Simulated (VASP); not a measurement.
Here is a VASP 6.6.1 calculation.

INCAR

```
SYSTEM = HoN
PREC     = Accurate       ! precision mode
ENCUT    = 520            ! plane-wave cutoff, eV
EDIFF    = 1E-7           ! SCF threshold, eV
ISMEAR   = -1             ! smearing method
SIGMA    = 0.3            ! smearing width, eV
LREAL    = .False.        ! projectors in reciprocal space
LASPH    = .True.         ! aspherical terms in the spheres
NELM     = 150            ! most SCF steps
ALGO     = Normal         ! electronic algorithm
ISIF     = 2              ! what is computed and relaxed
LWAVE    = .False.        ! write WAVECAR
LCHARG   = .False.        ! write CHGCAR
ISPIN    = 2              ! spin polarisation
MAGMOM   = 4 0            ! initial moments
LORBIT   = 11             ! projections on sites
LMAXMIX  = 6              ! l up to which the mixer works
GGA      = PE             ! functional
NBANDS   = 24             ! bands
```

Contents of KPOINTS:

```
Automatic mesh
0
Gamma
  8 8 8
  0 0 0
```

Contents of POSCAR:

```
HoN
1.0
    0.0000000000      2.4350000000      2.4350000000
    2.4350000000      0.0000000000      2.4350000000
    2.4350000000      2.4350000000      0.0000000000
Ho N
1 1
Direct
    0.0000000000      0.0000000000      0.0000000000
    0.5000000000      0.5000000000      0.5000000000
```

Potentials or basis: VASP PAW PBE potentials, release 64 (Ho, N).

The run is started by

```sh
$ cat potpaw_PBE.64/Ho/POTCAR potpaw_PBE.64/N/POTCAR > POTCAR
$ mpirun -np 1 vasp_std > vasp.out
```

Question: Estimate the net moment.

Answer: 3.93 μB per cell.

Question: Predict the band gap on the k mesh.

Answer: None (metal or under the smearing width).

Question: What does it give for the pressure?

Answer: 0.6 GPa.

Caveat: the magnetic or orbital state may not be the lowest; spin-orbit coupling is left out, which moves the levels of the heavy elements; without U or exact exchange the f levels are misplaced, which can close gaps and shift moments and volumes. With open d or f shells a metallic result of PBE can be an artefact of self-interaction; +U or a hybrid may open a gap.

Timing: the PBE single point behind this (2 atoms in its input) took 94 s of wall time on one MPI rank of Intel Xeon 6975P-C (Granite Rapids). The host was shared with other jobs, which can slow a run.
